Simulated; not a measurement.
**LaN: the effect of functional**

Crystal: LaN.

```
La N
1.0
     4.39823    0.00000    0.00000
     0.00000    4.39823    0.00000
     0.00000    0.00000    3.70534
La N
2 2
Direct
  0.00000 0.50000 0.73851
  0.50000 0.00000 0.26149
  0.00000 0.00000 0.00000
  0.50000 0.50000 0.00000
```

The cell comes from a database or a generator and needn't be the stable form of this composition.

The cell isn't the ideal one: volume scaled by 0.96.

Alike in all runs:

| Item | Value |
| --- | --- |
| Program | unnamed code |
| Task | single point |
| Potentials or basis | built-in PAW |
| k mesh | 6 × 6 × 7 |
| Occupations | fermi-dirac, width 0.05 eV |
| Spin | no spin polarisation |

Task: One run gave: gap on the mesh 2.01 eV; pressure 4.0 GPa; largest force 0.53 eV/Å. Which functional did it use?
A. r2SCAN
B. PBEsol
C. LDA

Result: A.

| functional | cutoff | gap on the mesh (eV) | pressure (GPa) | largest force (eV/Å) |
| --- | --- | --- | --- | --- |
| r2SCAN | 500 eV (not typed: the program's choice for these potentials) | 2.01 | 4.0 | 0.53 |
| LDA | 420 eV (not typed: the program's choice for these potentials) | 1.62 | -2.3 | 0.25 |
| PBEsol | 420 eV (not typed: the program's choice for these potentials) | 1.62 | 0.4 | 0.35 |

Caveats: odd divisions of the mesh miss points on the zone boundary, where band edges often lie, so the gap on the mesh can be too wide; spin-orbit coupling is left out, which moves the levels of the heavy elements; the PAW data sets come from PBE, with cores solved anew for the run's functional, which leaves a small shift of forces and pressure; the magnetic or orbital state may not be the lowest (some runs).

A k mesh can miss the band edges.

Runs at the PBE level aren't shown here.

Wall times with 4 atoms in the input: LDA single point, 3.2 s; PBEsol single point, 4.7 s; r2SCAN single point, 11 s. They ran on one thread of Intel Xeon at 2.3 GHz. Launch command: `dft run input.yaml --threads 1 --pin off --max-ram 3584MiB --backend cpu --events-out ev --progress --plain --runs-dir out`. This isn't a like-for-like benchmark. The hosts were shared with other jobs. The program was a development build.
